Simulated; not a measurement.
# How far is PAW off for MgAu?

```yaml
crystal:
  lattice:
    - [3.25900, 0.00000, 0.00000]
    - [0.00000, 3.25900, 0.00000]
    - [0.00000, 0.00000, 3.25900]
  atoms:
    - { symbol: Mg, position: [0.50000, 0.50000, 0.50000] }
    - { symbol: Au, position: [0.00000, 0.00000, 0.00000] }
```

Atoms are numbered in the order listed.

The cell is COD entry 9008804, as deposited and not checked against the literature; nothing was relaxed.

No spin–orbit coupling, which matters for the heavy atoms here.

Methods: DFT, PBE, PAW with the program's default frozen-core files, scalar-relativistic; DFT, PBE, all-electron LAPW, scalar-relativistic.

For PAW: a Γ-centred 13×13×13 k mesh, Fermi–Dirac smearing of 0.05 eV, cutoff 420 eV, no spin polarisation. LAPW targets a basis error of 0.25 meV/atom. The runs share mesh, smearing and spin set-up. Plane-wave (PAW) pressures include the program's estimate of the Pulay term.

Stress and pressure are positive in compression.

Levels count from the Fermi level.

PAW results:

```tsv
quantity	PAW
pressure (GPa)	3.79
highest filled level at Γ (eV)	-4.045
lowest empty level at Γ (eV)	5.424
highest filled level at X (eV)	-2.547
lowest empty level at X (eV)	7.470
```

Q: What does full-potential LAPW give for the same quantities?

A: 
```tsv
quantity	LAPW
pressure (GPa)	3.76
highest filled level at Γ (eV)	-4.044
lowest empty level at Γ (eV)	5.423
highest filled level at X (eV)	-2.546
lowest empty level at X (eV)	7.473
```

Of two timed runs behind this (inputs of 2 atoms), the shorter took 14 s of wall time and the longer 53 s, on one thread (processor not recorded). Launch command: `dft run input.yaml --threads 1 --pin off --max-ram 2048MiB --backend cpu --events-out ev --progress --plain --runs-dir out`. The program was a development build.
